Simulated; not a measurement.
BiSe, DFT, PBE, PAW with the program's default frozen-core files, scalar-relativistic, run on 1 thread of Arm Neoverse V1 on a shared host.

The cell comes from COD entry 9008603, which wasn't checked; take it as a given geometry. The listed cell was then made from it by scaling, straining or moving an atom.

Command: `dft run input.yaml --threads 1 --pin off --max-ram 2048MiB --backend cpu --events-out ev --progress --plain --runs-dir out`

```yaml
crystal:
  lattice:
    - [0.0, 3.0537404032, 3.0537404032]
    - [3.0537404032, 0.0, 3.0537404032]
    - [3.0537404032, 3.0537404032, 0.0]
  atoms:
    - { symbol: Bi, position: [0.0, 0.0, 0.0] }
    - { symbol: Se, position: [0.5, 0.5, 0.5] }
kpoints:
  mp_grid: { grid: [8, 8, 8] }
scf:
  occupations: { method: fermi_dirac, width: 0.01 }
hamiltonian:
  xc: pbe
  pseudopotentials: { kind: paw }
output:
  forces: true
  stress: true
  eigenvalues: true
  efg: { contact_densities: true }
```

Task: How large is the problem that the program sets up?

Result: 29 irreducible k-points, 1139 plane waves at Γ, 20 bands.

Task: Estimate the wall time and the peak memory.

Result: 4.9 s of wall time for 6 SCF iterations, with a peak of 0.4 GiB. Times on shared machines scatter by tens of per cent.

Task: And the same cell and mesh by full-potential LAPW, asked for forces, stress, eigenvalues, on the same hardware?

Result: 9.7 s, peak memory 0.3 GiB.

Task: And the same cell and mesh by crystal-made all-electron datasets, asked for forces, stress, eigenvalues, efg, on the same hardware?

Result: 4.5 s, peak memory 0.39 GiB.
